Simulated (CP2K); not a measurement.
ScS in CP2K: the effect of functional

Crystal: ScS.

```
Sc S
1.0
     3.65291    0.00000    0.00000
     1.82646    3.16352    0.00000
     1.82646    1.05451    2.98259
Sc S
1 1
Direct
  0.50000 0.50000 0.50000
  0.00000 0.00000 0.00000
```

Alike in all runs:

* Program: CP2K 2026.2
* Potentials or basis: POTENTIAL_UZH Sc GTH-PBE-q11, S GTH-PBE-q6; TZVP-MOLOPT-PBE-GTH basis
* Density cutoff: 9184 eV
* k mesh: 9 × 9 × 9
* Occupations: fermi-dirac, width 0.05 eV
* Spin: no spin polarisation

```csv
functional,pressure (GPa)
PBE,2.9
LDA,?
PBEsol,-1.0
HLE16,-13.2
OLYP,3.4
BEEF-vdW,3.6
SCAN,2.0
```

Question: What does the run with functional LDA give?

Answer: Pressure -3.5 GPa.

Caveats: the basis of atomic orbitals isn't converged, which shifts pressures, moduli and gaps; the potentials were made for another functional, which shifts forces and pressure (some runs); the potentials were made for a functional far from this one (some runs).

Time and hardware: 7 timed runs behind this (inputs of 2 atoms) needed 47 s to 2 min of wall time each (median 61 s), on one thread of Arm Neoverse V2. Among them: PBEsol band structure, 47 s; SCAN band structure, 2 min. This isn't a like-for-like benchmark. The hosts were shared with other jobs.
